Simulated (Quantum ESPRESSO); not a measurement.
**CuCl under changes of volume**

One of the cells (21.250 Å³/atom); the others are scaled copies at fixed shape and fractional positions:

```
Cu Cl
1.0
     3.91000    0.00000    0.00000
    -1.95500    3.38616    0.00000
     0.00000    0.00000    6.42000
Cu Cl
2 2
Cartesian
  1.9550 1.1287 3.2100
  0.0000 2.2574 0.0000
  1.9550 1.1287 5.6817
  0.0000 2.2574 2.4717
```

* Program: Quantum ESPRESSO 7.5
* Functional: PBEsol
* Potentials or basis: GBRV 1.5 PBEsol
* Cutoff: 762 eV
* Density cutoff: 6095 eV
* k mesh: 8 × 8 × 4
* Occupations: fermi-dirac, width 0.05 eV
* Spin: no spin polarisation

```csv
volume (Å³/atom),energy over the lowest point (meV/atom),pressure (GPa),gap on the mesh (eV)
19.975,0.00,-3.7,0.42
20.400,10.65,-4.6,0.39
20.825,23.40,-5.3,0.36
21.250,37.94,-6.0,0.33
21.675,54.04,-6.5,0.30
22.100,71.48,-7.0,0.28
22.525,?,?,?
```

**Question.** What does the run at 22.525 Å³/atom give?

**Answer.** Energy over the lowest point 90.08 meV/atom; pressure -7.3 GPa; gap on the mesh 0.25 eV.

Worked out: A Birch-Murnaghan fit of order 3 (a polynomial in V^(-2/3)) to the other rows has no minimum within the range. It gives 90.06 meV/atom at 22.525 Å³/atom, against the run's 90.08, and -dE/dV = -7.2 GPa, against -7.3. A straight line through the other rows of the gap, of slope -1.41 eV per unit of ln V (its deformation potential), extrapolates to 0.25 eV, against the run's 0.25.

Energies are extrapolated to zero smearing.

Cost: 7 timed runs behind this (PBEsol single point; inputs of 4 atoms) needed 29 to 40 s of wall time each (median 31 s), on 2 MPI ranks of AMD EPYC 9R45 (Zen 5). Launch command: `OMP_NUM_THREADS=1 mpirun -n 2 pw.x -nk 2 -in pw.in > pw.out`. The hosts were shared with other jobs, which can slow a run.
